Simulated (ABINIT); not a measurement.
Here is an ABINIT 10.8.3 (patched build) calculation.

run.abi

```
ndtset 7
getwfk -1
scalecart1 3*0.9795861087
scalecart2 3*0.9864848297
scalecart3 3*0.9932883884
scalecart4 3*1.0000000000
scalecart5 3*1.0066227096
scalecart6 3*1.0131594038
scalecart7 3*1.0196128224

pp_dirpath "./"
pseudos "Hg.GGA_PBE-JTH.xml, S.GGA_PBE-JTH.xml"

acell 3*1.0
rprim
     0.0000000000     5.5290551817     5.5290551817
     5.5290551817     0.0000000000     5.5290551817
     5.5290551817     5.5290551817     0.0000000000
ntypat 2
znucl 80 16
natom 2
typat 1 2
xred
     0.0000000000     0.0000000000     0.0000000000
     0.7500000000     0.7500000000     0.7500000000

ecut 544.227725 eV
pawecutdg 40.0

kptopt 1
ngkpt 8 8 8
nshiftk 1
shiftk 0.0 0.0 0.0

ixc 11
vdw_xc 7

nband 13
occopt 3
tsmear 0.05 eV

nstep 100
tolvrs 1.0e-9

iomode 3
prtwf 1
prtden 0
prteig 0
prtebands 0
enunit 2
```

Potentials or basis: JTH PAW PBE v2.0.

Run with:

```sh
$ abinit run.abi > log 2>&1
```

Problem. What does it give for the bulk modulus?

Solution. 57 GPa.

Problem. Estimate the equilibrium volume.

Solution. 25.94 Å³/atom.

Problem. What does it give for the pressure derivative of the bulk modulus?

Solution. 5.0 (rough: it moves with the points fitted).

Energy against volume, from the lowest point:
| volume (Å³/atom) | energy (meV/atom) |
| --- | --- |
| 23.544 | 47.54 |
| 24.045 | 28.54 |
| 24.546 | 14.70 |
| 25.047 | 5.76 |
| 25.548 | 0.99 |
| 26.049 | 0.00 |
| 26.550 | 2.32 |

Caveat: pressures at fixed basis lie under the slope of the energies. Spin-orbit coupling is left out, which matters for the levels of Hg.

Time and hardware: the PBE+D3(BJ) equation of state behind this (2 atoms in its input) needed 2.8 min of wall time on one thread of Arm Neoverse V1. The host was shared with other jobs, which can slow a run.
